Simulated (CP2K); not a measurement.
Runs of CP2K 2026.2 on NaTiO2. The structure is trigonal, space group R-3m (No. 166). Conventional cell: a = 3.013 Å, b = 3.013 Å, c = 16.197 Å, α = 90.00°, β = 90.00°, γ = 120.00°. Around Ti (site symmetry -3m) lie 6 O at 2.07 Å. Na (site symmetry -3m) has 6 O at 2.35 Å as nearest neighbours. Around O (site symmetry 3m) lie 3 Ti at 2.07 Å and 3 Na at 2.35 Å. The cell comes from a database or a generator and needn't be the stable form of this composition.

```tsv
task	level	points a segment of the path (NPOINTS)	bands added on the path	gap on the mesh (eV)	pressure (GPa)	largest force (eV/Å)
band structure	LDA	10	4	none	-7.1	0.05
band structure	r2SCAN	10	4	none	-1.4	(a)
single point	HLE16	-	-	none	-19.3	1.53
band structure	PBEsol	10	4	none	-2.3	0.05
single point	PW91	-	-	none	(b)	0.21
```

Alike in all rows: potentials or basis POTENTIAL_UZH Ti GTH-PBE-q12, Na GTH-PBE-q9, O GTH-PBE-q6; TZVP-MOLOPT-PBE-GTH basis; no spin polarisation; cell as given; k mesh 10 × 10 × 10; smearing fermi-dirac 0.05 eV.

Problem. Estimate the missing entries.

Solution. (a) 0.10; (b) 2.5.

Caveats: the potentials were made for another functional, which shifts forces and pressure; the basis of atomic orbitals isn't converged, which shifts pressures, moduli and gaps; an odd number of electrons without spin polarisation forces a metal; a magnetic or distorted state may lie lower; semilocal functionals often make such compounds metallic where correlation or magnetic order opens a gap, which also shifts bond lengths; the potentials were made for a functional far from this one (some runs).

A gap of «none» marks a metal or a gap under the smearing width.

Runs at the PBE level aren't shown here.

Wall-clock times with 4 atoms in the input: LDA band structure, 6.4 min; PBEsol band structure, 6.7 min; PW91 single point, 7.1 min; HLE16 single point, 10 min; r2SCAN band structure, 14 min. They ran on one thread of Arm Neoverse V1. Launch command of the longest: `OMP_NUM_THREADS=1 cp2k.psmp -i natio2_bands.inp -o natio2_bands.out`. The times give a sense of scale, and aren't a controlled comparison. The hosts were shared, so the times are rough.
